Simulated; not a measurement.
# SrAs2Ru2 (I4/mmm): settings compared, part 2 of 2

The steps go on from the part before.

## (3) Band structure, PBE, spin-orbit coupling, no magnetisation

Contents of input.yaml:

```yaml
crystal:
  lattice:
    - [-2.0874049957, 2.0874049957, 5.7004824007]
    - [2.0874049957, -2.0874049957, 5.7004824007]
    - [2.0874049957, 2.0874049957, -5.7004824007]
  atoms:
    - { symbol: Ru, position: [0.75, 0.25, 0.5] }
    - { symbol: Ru, position: [0.25, 0.75, 0.5] }
    - { symbol: Sr, position: [0.0, 0.0, 0.0] }
    - { symbol: As, position: [0.35677798, 0.35677798, 0.0] }
    - { symbol: As, position: [0.64322202, 0.64322202, 0.0] }
hamiltonian:
  xc: pbe
  pseudopotentials: { kind: paw_fr }
magnetization:
  noncollinear: true
  spin_orbit: true
kpoints:
  mp_grid: { grid: [7, 7, 7] }
  band_path:
    path:
      - [[0.0, 0.0, 0.0], [0.0, 0.0, 0.5], [-0.0670440472, 0.0670440472, 0.5], [-0.2835220236, 0.2835220236, 0.2835220236], [0.0, 0.0, 0.0], [0.5, 0.5, -0.5], [0.2835220236, 0.7164779764, -0.2835220236], [0.0, 0.5, 0.0], [0.25, 0.25, 0.25], [0.5, 0.5, -0.0670440472], [0.5, 0.5, -0.5]]
      - [[0.0, 0.0, 0.5], [0.25, 0.25, 0.25]]
    npoints: 14
scf:
  occupations: { method: fermi_dirac, width: 0.05 }
  n_extra_bands: 12
output:
  forces: true
  stress: true
  eigenvalues: true
  fatbands: true
```

Potentials or basis: built-in PAW.

Started as:

```
$ dft run input.yaml --threads 2 --pin off --max-ram 5632MiB --backend cpu --events-out ev --progress --plain --runs-dir out
```

Log:

```text
[... 91 lines left out ...]
  k-point 2: bands = ["-58.1891", "-58.1891", "-58.1743", "-58.1743", "-30.6145", "-30.6145", "-30.5714", "-30.5714", "-27.3485", "-27.3485", "-27.2659", "-27.2659", "-27.1434", "-27.1434", "-27.1218", "-27.1218", "-22.1158", "-22.1158", "-22.1139", "-22.1139", "-22.1018", "-22.1018", "-22.0988", "-22.0988", "-21.4791", "-21.4791", "-21.3902", "-21.3902", "-21.3881", "-21.3881", "-21.3860", "-21.3860", "-21.3851", "-21.3851", "-21.3712", "-21.3712", "-21.3684", "-21.3684", "-4.3371", "-4.3371", "-3.2586", "-3.2586", "-3.1452", "-3.1452", "2.2545", "2.2545", "3.0542", "3.0542", "8.3120", "8.3120", "9.2828", "9.2828", "9.6135", "9.6135", "10.0893", "10.0893", "10.3049", "10.3049", "11.0923", "11.0923", "11.3712", "11.3712", "12.2258", "12.2258", "12.5811", "12.5811", "12.7632", "12.7632", "12.8649", "12.8649", "13.2386", "13.2386", "14.4122", "14.4122", "15.3024", "15.3024", "15.5114", "15.5114", "16.3536", "16.3536", "17.8436", "17.8436", "18.4306", "18.4306"]
  k-point 39: bands = ["-58.1990", "-58.1990", "-58.1647", "-58.1647", "-30.6413", "-30.6413", "-30.5416", "-30.5416", "-27.3948", "-27.3948", "-27.1853", "-27.1853", "-27.1649", "-27.1649", "-27.1328", "-27.1328", "-22.1134", "-22.1134", "-22.1099", "-22.1099", "-22.1023", "-22.1023", "-22.0977", "-22.0977", "-21.4845", "-21.4845", "-21.3882", "-21.3882", "-21.3869", "-21.3869", "-21.3850", "-21.3850", "-21.3826", "-21.3826", "-21.3725", "-21.3725", "-21.3694", "-21.3694", "-4.3015", "-4.3015", "-3.1812", "-3.1812", "-3.1537", "-3.1537", "2.1256", "2.1256", "2.4057", "2.4057", "8.4043", "8.4043", "9.3041", "9.3041", "9.4739", "9.4739", "10.0459", "10.0459", "10.4177", "10.4177", "10.5824", "10.5824", "10.7877", "10.7877", "12.4738", "12.4738", "13.4042", "13.4042", "13.5660", "13.5660", "13.8922", "13.8922", "14.8180", "14.8180", "14.9595", "14.9595", "15.3350", "15.3350", "16.5789", "16.5789", "17.1705", "17.1705", "17.5189", "17.5189", "17.7771", "17.7771"]
```

Wall time 1.8 min (2 threads of Intel Xeon 6975P-C (Granite Rapids), shared host); peak memory 1.4 GiB.

Results:

```
Free energy            : -25021.1518 eV
Pressure               : 2.3 GPa
Largest force          : 0.389 eV/Å
Band gap on the k mesh : none (metal or under the smearing width)
```

Forces on the atoms (eV/Å):
```
Ru   0.000  0.000  0.000
Ru   0.000  0.000  0.000
Sr   0.000  0.000  0.000
As   0.000  0.000  0.389
As   0.000  0.000 -0.389
```

Levels at the corners of the path, in eV from the Fermi level:
```tsv
point	band 70	band 71	band 72	band 73	band 74	band 75
Γ	-0.20	-0.11	-0.11	0.88	0.88	1.08
X	-0.81	-0.70	-0.70	-0.68	-0.68	-0.53
Y	-0.74	-0.64	-0.64	-0.47	-0.47	-0.28
S	-1.51	-0.16	-0.16	0.99	0.99	1.27
Γ	-0.20	-0.11	-0.11	0.88	0.88	1.08
Z	0.15	0.26	0.26	0.77	0.77	1.08
S1	-1.51	-0.16	-0.16	0.99	0.99	1.27
N	-1.25	-0.87	-0.87	1.21	1.21	1.43
P	-0.85	-0.69	-0.69	-0.69	-0.69	-0.53
Y1	-0.74	-0.64	-0.64	-0.47	-0.47	-0.28
Z	0.15	0.26	0.26	0.77	0.77	1.08
X	-0.81	-0.70	-0.70	-0.68	-0.68	-0.53
P	-0.85	-0.69	-0.69	-0.69	-0.69	-0.53
```

## (4) Band structure, LDA

input.yaml: that of step 3 with these lines changed.

```diff
@@ -12,9 +12,6 @@
 hamiltonian:
-  xc: pbe
-  pseudopotentials: { kind: paw_fr }
-magnetization:
-  noncollinear: true
-  spin_orbit: true
+  xc: lda
+  pseudopotentials: { kind: paw }
 kpoints:
-  mp_grid: { grid: [7, 7, 7] }
+  mp_grid: { grid: [9, 9, 9] }
   band_path:
@@ -31,2 +28,2 @@
   eigenvalues: true
-  fatbands: true
+  fatbands: false
```

Started as:

```
$ dft run input.yaml --threads 2 --pin off --max-ram 5632MiB --backend cpu --events-out ev --progress --plain --runs-dir out
```

It took 9.9 s on 2 threads of Intel Xeon 6975P-C (Granite Rapids), shared host; peak memory 0.63 GiB.

Results (log left out):

* Free energy: -24511.6023 eV
* Pressure: -5.5 GPa
* Largest force: 0.176 eV/Å
* Band gap on the k mesh: none (metal or under the smearing width)

Forces on the atoms (eV/Å):
```
Ru   0.000  0.000  0.000
Ru   0.000  0.000  0.000
Sr   0.000  0.000  0.000
As   0.000  0.000 -0.176
As   0.000  0.000  0.176
```

Stress tensor (GPa, compression positive):
```
-5.74  0.00  0.00
 0.00 -5.74  0.00
 0.00  0.00 -5.16
```

Levels at the corners of the path, in eV from the Fermi level:
| point | band 34 | band 35 | band 36 | band 37 | band 38 | band 39 |
| --- | --- | --- | --- | --- | --- | --- |
| Γ | -0.28 | -0.17 | -0.17 | 0.84 | 1.08 | 1.79 |
| X | -0.87 | -0.76 | -0.69 | -0.68 | -0.51 | 1.27 |
| Y | -1.16 | -0.71 | -0.61 | -0.45 | -0.27 | 1.28 |
| S | -1.72 | -1.53 | -0.15 | 0.98 | 1.27 | 2.48 |
| Γ | -0.28 | -0.17 | -0.17 | 0.84 | 1.08 | 1.79 |
| Z | 0.11 | 0.11 | 0.25 | 0.73 | 1.08 | 2.24 |
| S1 | -1.72 | -1.53 | -0.15 | 0.98 | 1.27 | 2.48 |
| N | -1.88 | -1.25 | -0.87 | 1.21 | 1.40 | 2.05 |
| P | -0.82 | -0.82 | -0.69 | -0.68 | -0.51 | 1.33 |
| Y1 | -1.16 | -0.71 | -0.61 | -0.45 | -0.27 | 1.28 |
| Z | 0.11 | 0.11 | 0.25 | 0.73 | 1.08 | 2.24 |
| X | -0.87 | -0.76 | -0.69 | -0.68 | -0.51 | 1.27 |
| P | -0.82 | -0.82 | -0.69 | -0.68 | -0.51 | 1.33 |

Caveat: the PAW data sets come from PBE, with cores solved anew for the run's functional, which leaves a small shift of forces and pressure.

## (5) Band structure, LDA, spin-orbit coupling, no magnetisation

input.yaml: that of step 4 with these lines changed.

```diff
@@ -13,5 +13,8 @@
   xc: lda
-  pseudopotentials: { kind: paw }
+  pseudopotentials: { kind: paw_fr }
+magnetization:
+  noncollinear: true
+  spin_orbit: true
 kpoints:
-  mp_grid: { grid: [9, 9, 9] }
+  mp_grid: { grid: [7, 7, 7] }
   band_path:
@@ -28,2 +31,2 @@
   eigenvalues: true
-  fatbands: false
+  fatbands: true
```

Started as:

```
$ dft run input.yaml --threads 2 --pin off --max-ram 5632MiB --backend cpu --events-out ev --progress --plain --runs-dir out
```

Run time: 1.8 min. Hardware: 2 threads of Intel Xeon 6975P-C (Granite Rapids), shared host; peak memory 1.4 GiB.

The run converged. Its results:

```
Free energy            : -24515.4582 eV
Pressure               : -5.5 GPa
Largest force          : 0.151 eV/Å
Band gap on the k mesh : none (metal or under the smearing width)
```

Forces on the atoms (eV/Å):
```
Ru   0.000  0.000  0.000
Ru   0.000  0.000  0.000
Sr   0.000  0.000  0.000
As   0.000  0.000 -0.151
As   0.000  0.000  0.151
```

Stress tensor (GPa, compression positive):
```
-5.71  0.00  0.00
 0.00 -5.71  0.00
 0.00  0.00 -4.97
```

Levels at the corners of the path, in eV from the Fermi level:
```
point  band 70  band 71  band 72  band 73  band 74  band 75
    Γ    -0.20    -0.11    -0.11     0.83     0.83     1.07
    X    -0.80    -0.68    -0.68    -0.67    -0.67    -0.52
    Y    -0.72    -0.63    -0.63    -0.46    -0.46    -0.27
    S    -1.50    -0.15    -0.15     0.97     0.97     1.26
    Γ    -0.20    -0.11    -0.11     0.83     0.83     1.07
    Z     0.16     0.23     0.23     0.73     0.73     1.07
   S1    -1.50    -0.15    -0.15     0.97     0.97     1.26
    N    -1.24    -0.87    -0.87     1.20     1.20     1.39
    P    -0.84    -0.68    -0.68    -0.68    -0.68    -0.52
   Y1    -0.72    -0.63    -0.63    -0.46    -0.46    -0.27
    Z     0.16     0.23     0.23     0.73     0.73     1.07
    X    -0.80    -0.68    -0.68    -0.67    -0.67    -0.52
    P    -0.84    -0.68    -0.68    -0.68    -0.68    -0.52
```

Caveat: the PAW data sets come from PBE, with cores solved anew for the run's functional, which leaves a small shift of forces and pressure.

## (6) Overview

```csv
level,spin,k mesh,cutoff (eV),gap on the mesh (eV),pressure (GPa),largest force (eV/Å)
r2SCAN,"SOC, no magnetisation",7 × 7 × 7,500,none,-0.2,0.03
PBE,"SOC, no magnetisation",7 × 7 × 7,420,none,2.3,0.39
LDA,off,9 × 9 × 9,420,none,-5.5,0.18
LDA,"SOC, no magnetisation",7 × 7 × 7,420,none,-5.5,0.15
```

Alike in all rows: task band structure; potentials or basis built-in PAW; cell as given; smearing fermi-dirac 0.05 eV.

The pressure there spans -5.5 GPa (LDA) to 2.3 GPa (PBE); a positive pressure means that this level wants a larger cell, a negative one a smaller.

Caveats: the PAW data sets come from PBE, with cores solved anew for the run's functional, which leaves a small shift of forces and pressure (some runs).

Total energies depend on the potentials used, so only differences within one code and one set of settings carry meaning.
